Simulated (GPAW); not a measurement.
The system is AlCo.

```
Co Al
1.0
     2.81940    0.00000    0.00000
     0.00000    2.81940    0.00000
     0.00000    0.00000    2.81940
Co Al
1 1
Direct
  0.50000 0.50000 0.50000
  0.00000 0.00000 0.00000
```

The cell is a database's computed one.

Base run:

```yaml
Program: GPAW 26.7.0
Functional: PBEsol
Potentials_or_basis: PAW data sets generated in the run's folder for this functional
Cutoff: 600 eV
Basis: pw
k_mesh: 9 × 9 × 9
Occupations: fermi-dirac, width 0.05 eV
Spin: collinear spin, ferromagnetic start
Starting_moments: "[2.0, 0.0] μB"
Hubbard_terms: Co d U = 8 eV
```

Its results: pressure 32.7 GPa; net moment 1.59 μB per cell; site moments Co +1.73; Al -0.07 μB.

Question: The run is repeated on the same cell with these changes: hubbard terms from Co d U = 8 eV to Co d U = 6 eV. What comes out?

Answer: Pressure 25.8 GPa; net moment 1.41 μB per cell; site moments Co +1.58; Al -0.07 μB.

Caveats: the U is typed as a test and isn't derived for this compound; the pressure on the cell as given is tens of GPa (some runs).

Of two timed runs behind this (PBEsol+U band structure; inputs of 2 atoms), the shorter took 44 s of wall time and the longer 45 s, on one thread of Arm Neoverse V1. The hosts were shared, so the times are rough.
